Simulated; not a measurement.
Cell and atoms are relaxed with the symmetry kept. Start:

```
Ti Br O
1.0
     3.48700    0.00000    0.00000
     0.00000    3.78700    0.00000
     0.00000    0.00000    8.52900
Ti Br O
2 2 2
Cartesian
  0.0000 1.8935 0.9450
  1.7435 0.0000 7.5840
  1.7435 1.8935 2.7975
  0.0000 0.0000 5.7315
  1.7435 1.8935 8.0599
  0.0000 0.0000 0.4691
```

The calculation used an electronic-structure code, DFT PBE+U+D3(BJ), scalar-relativistic, plane waves, PAW.

Plane waves to 420 eV, a k mesh through Γ of 8×8×4 on the computed 6-atom cell and Gaussian smearing (0.02 eV); U_eff Ti 4.00 eV on the d shells (Löwdin-orthogonalised atomic orbitals); collinear spin from starting moments 0.76 0.76 0 0 0 0 μB.

Q: What does it relax to?

A: The volume goes up by 0.53 Å³/atom to 19.30 Å³/atom, and the energy falls by 12.8 meV/atom. The cell ends with a moment of 2.00 μB (only this magnetic start was tried). Final structure:
```cif
data_structure
_symmetry_space_group_name_H-M 'Pmmn:1'
_symmetry_Int_Tables_number 59
_cell_length_a 3.5757
_cell_length_b 3.8100
_cell_length_c 8.4987
_cell_angle_alpha 90.000
_cell_angle_beta 90.000
_cell_angle_gamma 90.000
_cell_volume 115.78
loop_
_atom_site_label
_atom_site_type_symbol
_atom_site_symmetry_multiplicity
_atom_site_Wyckoff_symbol
_atom_site_fract_x
_atom_site_fract_y
_atom_site_fract_z
_atom_site_occupancy
Ti1 Ti 2 b 0.00000 0.50000 0.11112 1
Br1 Br 2 a 0.50000 0.50000 0.33148 1
O1 O 2 a 0.50000 0.50000 0.95245 1
```

Course of the relaxation (steps run on the plane waves of an earlier cell, and the basis is chosen afresh near the end, so energy and pressure can step there; trial steps that raised the energy were taken back; energies are free energies):

```
step E − E_final (meV/atom) largest force component (eV/Å) P (GPa) V (Å³/atom)
   1                    12.8                           0.397     3.39        18.77
   2                     2.7                           0.260    -0.24        19.38
   3                     1.2                           0.099    -0.07        19.22
   4                     1.0                           0.054     0.07        19.29
   5                     0.8                           0.011     0.04        19.25
   6                     0.9                           0.001     0.00        19.27
   7                     0.0                           0.000     0.07        19.27
   8                     0.0                           0.001     0.00        19.30
   9                     0.0                           0.001     0.00        19.30
```

The state reached may not be the lowest one.

Cost: 1 run of about 5.3 core-minutes, on Arm Neoverse V2 (shared hosts).